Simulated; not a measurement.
Write the native input for the program that does the following.

```yaml
Task: single point
Functional: HSE06 form with a typed share of exact exchange
Potentials_or_basis: built-in PAW
Cutoff: "420 eV (not typed: the program's choice for these potentials)"
k_mesh: 3 × 3 × 3
Occupations: fermi-dirac, width 0.05 eV
Spin: no spin polarisation
Screening_1/Å: 0.2
Share_of_exact_exchange: 0.2
```

TlI:

```
CELL_PARAMETERS angstrom
4.19800 0.00000 0.00000
0.00000 4.19800 0.00000
0.00000 0.00000 4.19800
ATOMIC_POSITIONS crystal
Tl 0.00000 0.00000 0.00000
I 0.50000 0.50000 0.50000
```

One way to write it, as run:

input.yaml

```yaml
crystal:
  lattice:
    - [4.198, 0.0, 0.0]
    - [0.0, 4.198, 0.0]
    - [0.0, 0.0, 4.198]
  atoms:
    - { symbol: Tl, position: [0.0, 0.0, 0.0] }
    - { symbol: I, position: [0.5, 0.5, 0.5] }
hamiltonian:
  xc: { exchange: pbe, correlation: pbe, exx: { coeff: 0.2, omega: 0.2 } }
  pseudopotentials: { kind: paw }
kpoints:
  mp_grid: { grid: [3, 3, 3] }
scf:
  occupations: { method: fermi_dirac, width: 0.05 }
output:
  forces: true
  stress: true
  eigenvalues: true
```

Potentials or basis: built-in PAW.

The run is started by

```bash
$ dft run input.yaml --threads 2 --pin off --max-ram 5632MiB --backend cpu --events-out ev --progress --plain --runs-dir out
```

It gave:

| Property | Result |
| --- | --- |
| Pressure | 1.0 GPa |
| Band gap on the k mesh | 3.80 eV, indirect (least direct gap 3.97 eV) |

Caveat: the k mesh is coarse (spacing up to 0.50 Å⁻¹), so the values aren't converged, least of all with exact exchange; odd divisions of the mesh miss points on the zone boundary, where band edges often lie, so the gap on the mesh can be too wide; spin-orbit coupling is left out, which as a rule narrows the gap of such compounds by several tenths of an eV; the PAW data sets come from PBE, with cores solved anew for the run's functional, which leaves a small shift of forces and pressure; the thresholds are loose for stress.

Run time: 14 s on 2 threads of Intel(R) Xeon(R) Processor @ 2.70GHz (shared host), peak memory 0.66 GiB.
